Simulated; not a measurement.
Zr: the effect of functional

The system is Zr.

```xyz
2
Lattice="3.2320 0.0000 0.0000 -1.6160 2.7990 0.0000 0.0000 0.0000 5.1470" Properties=species:S:1:pos:R:3 pbc="T T T"
Zr    1.6160    0.9330    3.8603
Zr    0.0000    1.8660    1.2868
```

Alike in all runs:

- Program: an electronic-structure code
- Task: band structure
- Potentials or basis: all-electron LAPW, scalar-relativistic
- Cutoff: 174 eV (chosen from the basis error)
- Basis error allowed: 0.001 eV/atom
- k mesh: 9 × 9 × 5
- Occupations: fermi-dirac, width 0.05 eV
- Spin: no spin polarisation

```tsv
functional	pressure (GPa)
PBEsol	?
LDA	-6.1
r2SCAN	0.9
```

**Question.** What does the run with functional PBEsol give?

**Answer.** Pressure -3.3 GPa.

Runs at the PBE level aren't shown here.

Cost: 3 timed runs behind this (inputs of 2 atoms) took 12 to 13 s of wall time each, on one thread of Arm Neoverse V1 or Arm Neoverse V2. The hosts were shared, and the program was a development build.
